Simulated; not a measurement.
## CsCaBr$_{3}$ (Pm-3m)

The calculation used DFT PBE, scalar-relativistic, plane waves, PAW.

Plane waves to 420 eV, a k mesh through Γ of 4×4×4 on the computed 5-atom cell and Gaussian smearing (0.02 eV); no spin polarisation.

The structure is relaxed at this level of theory with its symmetry kept. Whether it is the stable form of this composition wasn't checked.

The structure is cubic, space group Pm-3m (No. 221). The conventional cell has a = 5.766 Å, b = 5.766 Å, c = 5.766 Å, α = 90.00°, β = 90.00°, γ = 90.00°. Cs (site symmetry m-3m) is surrounded by 12 Br at 4.08 Å. Ca (site symmetry m-3m) is surrounded by 6 Br at 2.88 Å. Br (site symmetry 4/mmm) is surrounded by 2 Ca at 2.88 Å.

| Item | Value |
| --- | --- |
| Volume per atom | 38.34 Å³ |
| Formation energy from the elements' standard states (Br, Hg as crystals; uncorrected) | -1.997 eV/atom |
| Kohn–Sham band gap | 4.39 eV, indirect from R to Γ |
| Löwdin character of the top 1 eV of the valence band | Br 4p 98 % |
| Electron masses at the edge by Cartesian direction of the standard setting (m_e; degenerate bands sorted by energy; no spin-orbit coupling) | x: 0.34; y: 0.34; z: 0.34 |
| Hole masses at the edge by Cartesian direction of the standard setting (m_e; degenerate bands sorted by energy; no spin-orbit coupling) | x: over 30, 0.97, 0.97; y: over 30, 0.97, 0.97; z: over 30, 0.97, 0.97 |
| Bulk modulus | 19.5 GPa |
| Its pressure derivative | 4.6 |
| Electronic dielectric constant xx, yy, zz of the standard setting (independent particles) | 3.3, 3.3, 3.3 |
| Bader charges (e) | Cs (1 in the cell) 0.87, Ca (1 in the cell) 1.52, Br (3 in the cell) -0.80 |

Spin-orbit coupling is left out, which matters for the bands of heavy elements.

Symmetry holds off the tilts and polar distortions that many cubic perovskites undergo.

Cost: 14 of the runs behind this took 2.5 to 42 s of wall time each (median 3.5 s), on one thread of Intel Xeon Platinum 8375C (Ice Lake), where recorded. Of these: PBE single point (8 runs), 2.5 to 42 s each; PBE cell relaxation, 12 s. Launch command of the longest: `dft run input.yaml --threads 1 --pin off --max-ram 2560MiB --backend cpu --events-out ev --progress --plain --runs-dir out`. Each time covers all that its run computed. Some hosts were shared, so the times are rough. The program was a development build.
